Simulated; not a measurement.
AlN: energy above lowest point and pressure against volume scale

Results calculated with an electronic-structure code, not measured. Free energy against uniform scaling of the volume at fixed shape and fractions; periodic cell, basis, potentials, k mesh and filling as listed.

The cell before it is scaled or strained (space group Fm-3m, No. 225):
```
cell vectors (Å)
   0.0000     1.9690     1.9690
   1.9690     0.0000     1.9690
   1.9690     1.9690     0.0000
atoms (fractions of the cell vectors)
Al  0.00000  0.00000  0.00000
N   0.50000  0.50000  0.50000
```

Settings of every row: functional PBE; dispersion none; potentials PAW; wave cutoff 510 eV; density cutoff 2040 eV; k mesh 8x8x8; k shift 0x0x0; occupations fixed; smearing width 0 eV; spin none.

Limits: all rows lie far from zero pressure; minimum outside the range.

```csv
row,volume scale,V (Å³/atom),energy above lowest point (meV/atom),pressure (GPa)
1,0.94,7.176,179.8,55.75
2,0.96,7.328,131.2,46.52
3,0.98,7.481,90.9,38.11
4,1,7.634,58.3,30.44
5,1.02,7.786,?,?
6,1.04,7.939,13.4,17.05
7,1.06,8.092,0,11.22
```

Question: what energy above lowest point and pressure should row 5 give?

Worked fit of energy above lowest point. Take u = (V_r/V)^(2/3) − 1 with V_r = 7.5575 Å³ an atom, which is twice the finite (Eulerian) strain; such expansions in the strain, on which the Birch-Murnaghan equation of state is built, carry the rest volume and the bulk modulus. The shown rows have u = 0.03514, 0.02077, 0.00681, -0.00669, -0.0323, -0.04453. Least squares give energy above lowest point = 73.65 + 2417.7 × u + 17144 × u² meV/atom; a straight line predicts inner rows, each left out in turn, worse (root mean square 11 against 0.075 meV/atom). The rows lie off it by 0.0, -0.1, 0.0, 0.1, 0.0, 0.0. The withheld row has u = -0.01966, so the fit gives 73.65 + 2417.7 × (-0.01966) + 17144 × (-0.01966)² = 32.7 meV/atom.

The calculation gave 32.7 meV/atom. The fit meets it to the printed digit.

Worked fit of pressure. Take u = (V_r/V)^(2/3) − 1 with V_r = 7.5575 Å³ an atom, which is twice the finite (Eulerian) strain; such expansions in the strain, on which the Birch-Murnaghan equation of state is built, carry the rest volume and the bulk modulus. The shown rows have u = 0.03514, 0.02077, 0.00681, -0.00669, -0.0323, -0.04453. Least squares give pressure = 34.177 + 570.16 × u + 1230.2 × u² GPa; a straight line predicts inner rows, each left out in turn, worse (root mean square 0.76 against 0.03 GPa). The rows lie off it by 0.02, -0.03, -0.01, 0.02, 0.01, -0.01. The withheld row has u = -0.01966, so the fit gives 34.177 + 570.16 × (-0.01966) + 1230.2 × (-0.01966)² = 23.44 GPa.

The calculation gave 23.44 GPa. The fit meets it to the printed digit.

Time and hardware: 7 timed runs behind this (inputs of 2 atoms) took 0.32 to 0.41 s of wall time each (median 0.39 s), on one thread of Intel Xeon at 2.3 GHz. The hosts were shared, and the program was a development build.
